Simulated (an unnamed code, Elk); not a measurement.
## What DFT gives for SrO (Fm-3m)

Conventional cell: a = 5.123 Å, b = 5.123 Å, c = 5.123 Å, α = 90.00°, β = 90.00°, γ = 90.00°. Sr (atom 1) is surrounded by 6 O at 2.56 Å. O (atom 2) has 6 Sr at 2.56 Å as nearest neighbours.

The unnamed code runs use the cell relaxed by PAW under their functional, Elk runs the cell as listed.

Task: What are its gap and electron mass? (PBEsol, all-electron LAPW in the unnamed code, scalar-relativistic; a = 5.123 Å; k mesh 8×8×8, fixed occupations, basis error target 1 meV/atom)

Result: Kohn-Sham band edges (the gap between refined extrema, the direct gap on the fine mesh): gap = 3.19 eV, least direct gap = 3.26 eV, electron conductivity mass = 0.502 mₑ, ε∞ without local fields (PAW) = 4.05.

Task: How far does TB-mBJ open the gap? (TB-mBJ, all-electron APW+lo in Elk 11.2.3 with local patches, scalar-relativistic; a = 5.133 Å; k mesh 16×16×16, Fermi-Dirac smearing of 0.027 eV, RKmax 7.5; semilocal: PBEsol on 16×16×16)

Result: Kohn-Sham gaps on a k mesh: semilocal gap = 3.22 eV, TB-mBJ gap = 4.80 eV, c = 1.39.

Task: How stiff is it? (PBEsol, all-electron LAPW in the unnamed code, scalar-relativistic; a = 5.123 Å; k mesh 8×8×8, strains of ±0.005, fixed occupations, basis error target 1 meV/atom)

Result: Elastic moduli (Hill averages, relaxed ions; θ_D from sound speeds over directions): B = 93.8 GPa, G = 59.7 GPa, C11 = 184 GPa, C44 = 54.9 GPa, ν = 0.238, θ_D = 439 K.

Task: How does it vibrate? (PBEsol, all-electron LAPW in the unnamed code, scalar-relativistic; a = 5.123 Å; k mesh 8×8×8, fixed occupations, basis error target 1 meV/atom; q mesh 2×2×2)

Result: Harmonic phonons by finite displacements (no LO-TO term; negative means unstable): highest mode = 424 cm⁻¹, lowest at L = 105 cm⁻¹, lowest at X = 124 cm⁻¹, highest at Γ = 203 cm⁻¹.

Task: How does it screen a field? (PBEsol, PAW on the unnamed code's default frozen-core files (fitted under PBE), scalar-relativistic; a = 5.123 Å; k mesh 8×8×8, fixed occupations, cutoff 420 eV)

Result: Dielectric response and Born charges by linear response (direction means): ε∞ = 3.87, largest |Z*| = 2.46 e, ε₀ = 19.8.

Task: How much do local fields and the kernel change ε∞?

Result: From 4.05 (independent particles) to 3.87 (linear response), -4 %. The two sums use different k meshes, so a part of a few per cent can be the mesh's.

Limits of these numbers: no spin-orbit coupling on heavy atoms (band edges, TB-mBJ); semilocal gaps are low, and light masses and ε∞ follow the gap (band edges); the listed cell is idealised, measured hot or off later refinements (TB-mBJ); TB-mBJ has no energy functional, levels alone carry meaning (TB-mBJ); frozen-core PAW files fitted under PBE, their cores solved anew for the functional of the run (field response); zone-boundary modes aren't tested (field response); semilocal gaps are low, so ε∞ comes out large.

Time and hardware: wall time, on various AMD EPYC and Arm Neoverse processors. PBEsol phonon run in the unnamed code (2 runs), 6.2 to 57 s each on 2 threads; PBEsol band structure in the unnamed code (2 runs, 2 atoms), 19 to 75 s each on one thread; PBEsol elastic-constant run in the unnamed code (2 atoms), 48 s on one thread. The hosts were shared, so the times are rough. The unnamed code was a development build.
